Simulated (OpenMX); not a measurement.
The system is AlP.

```xyz
2
Lattice="0.0000 2.7255 2.7255 2.7255 0.0000 2.7255 2.7255 2.7255 0.0000" Properties=species:S:1:pos:R:3 pbc="T T T"
P     4.0325    4.0841    4.1323
Al   -0.0280    0.0065   -0.0133
```

The cell isn't the ideal one: atoms moved at random, drawn with an rms of 0.05 Å.

Base run:

| Quantity | Value |
| --- | --- |
| Program | OpenMX 3.8.5 |
| Functional | PBE |
| Potentials or basis | OpenMX 2013 PBE set, P7.0-s2p2d1, Al7.0-s2p1d1, grid cutoff 260 Ry |
| k mesh | 9 × 9 × 9 |
| Occupations | fermi-dirac, width 0.05 eV |
| Spin | no spin polarisation |

Its results: band gap on the k mesh 1.59 eV, indirect (least direct gap 3.31 eV); pressure 4.7 GPa; largest force 0.755 eV/Å.

Q: The run is repeated on the same cell with these changes: potentials or basis from OpenMX 2013 PBE set, P7.0-s2p2d1, Al7.0-s2p1d1, grid cutoff 260 Ry to OpenMX 2013 PBE set, P7.0-s2p2d1f1, Al7.0-s2p2d1, grid cutoff 160 Ry. What comes out?

A: Band gap on the k mesh 1.56 eV, indirect (least direct gap 3.34 eV); pressure 3.5 GPa; largest force 0.728 eV/Å.

Caveats: an odd mesh through Γ misses points on the zone boundary, where band edges often lie; the basis of atomic orbitals isn't converged, which shifts pressures, moduli and gaps; the real-space grid is coarse for these elements, which adds noise of up to some 20 meV/atom to energies and shifts forces, pressures and volumes (some runs).

Of two timed runs behind this (PBE single point; inputs of 2 atoms), the shorter took 24 s of wall time and the longer 38 s, on one thread of Arm Neoverse V2. Launch command: `openmx AlP.dat -nt 1 > AlP.std`. The hosts were shared, so the times are rough.
